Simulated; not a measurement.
An input and the part of its output that reports the observables at the nuclei.

The cell is a computed structure from the Materials Project (it need not be an observed phase), atoms as given.

```yaml
crystal:
  lattice:
    - [7.8528660374, 0.0, 0.0]
    - [-3.9264330187, 6.8007814809, 0.0]
    - [0.0, 0.0, 9.7045511801]
  atoms:
    - { symbol: Rb, position: [0.0, 0.0, 0.0] }
    - { symbol: Rb, position: [0.6666666667, 0.3333333333, 0.66742596] }
    - { symbol: Rb, position: [0.3333333333, 0.6666666667, 0.33257404] }
    - { symbol: Sb, position: [0.6666666667, 0.3333333333, 0.19074586] }
    - { symbol: Sb, position: [0.3333333333, 0.6666666667, 0.80925414] }
    - { symbol: Br, position: [0.83125721, 0.16874279, 0.34029986] }
    - { symbol: Br, position: [0.83125721, 0.66251442, 0.34029986] }
    - { symbol: Br, position: [0.33748558, 0.16874279, 0.34029986] }
    - { symbol: Br, position: [0.66251442, 0.83125721, 0.65970014] }
    - { symbol: Br, position: [0.16874279, 0.33748558, 0.65970014] }
    - { symbol: Br, position: [0.5, 0.5, 0.0] }
    - { symbol: Br, position: [0.5, 0.0, 0.0] }
    - { symbol: Br, position: [0.0, 0.5, 0.0] }
    - { symbol: Br, position: [0.16874279, 0.83125721, 0.65970014] }
kpoints:
  mp_grid: { grid: [4, 4, 3] }
scf:
  occupations: { method: fermi_dirac, width: 0.02 }
hamiltonian:
  xc: pbe
  pseudopotentials: { kind: paw }
output:
  forces: true
  stress: true
  populations: true
  efg:
    quadrupole_moments_barn: { Rb: 0.1335, Sb: -0.543, Br: 0.2579 }
    contact_densities: true
```

```sh
dft run input.yaml --threads 1 --pin off --max-ram 2560MiB --backend cpu --events-out ev --progress --plain --runs-dir out
```

Of the output, the block on the nuclei alone is shown; the set-up, the SCF iterations, energies, forces and stress are cut. One atom of each set with nearly equal values is shown.

```
--- PAW observables at the nuclei: V_zz in 10²¹ V/m², potentials from the cell's mean, atoms counted from 1 ---
  atom   1  Rb V_zz =    +0.308415   η = 0.0000   by run symmetry: allowed   C_q = +0.9956 MHz
            electrostatic potential = -5303.372369 V   contact ρ = 361967.813334 e/Å³
  atom   2  Rb V_zz =    -0.040864   η = 0.0000   by run symmetry: allowed   C_q = -0.1319 MHz
            electrostatic potential = -5303.473441 V   contact ρ = 361967.967972 e/Å³
  atom   4  Sb V_zz =    -3.774355   η = 0.0000   by run symmetry: allowed   C_q = +49.5561 MHz
            electrostatic potential = -8401.906535 V   contact ρ = 1350215.480782 e/Å³
  atom   6  Br V_zz =   +30.799009   η = 0.0107   by run symmetry: allowed   C_q = +192.0624 MHz
            electrostatic potential = -4905.405213 V   contact ρ = 293245.117293 e/Å³
  atom  11  Br V_zz =   +27.140443   η = 0.0385   by run symmetry: allowed   C_q = +169.2476 MHz
            electrostatic potential = -4905.513651 V   contact ρ = 293243.832191 e/Å³
```

Hardware: 1 thread of Arm Neoverse V2 (aarch64; 8 cores open to the job, memory cap 2.5 GiB, no GPU), a shared host with a load of 0.3 a core. Wall time 31 s, CPU time 31 s, peak memory 0.81 GiB.

Without spin–orbit coupling (the program notes it for Rb and Sb) the gradients can shift by some per cent, and by up to a factor of two, as the program warns. With these PAW files V_zz is typically within 2 to 3 % of all-electron values, but misses above 10 % occur on Sb.
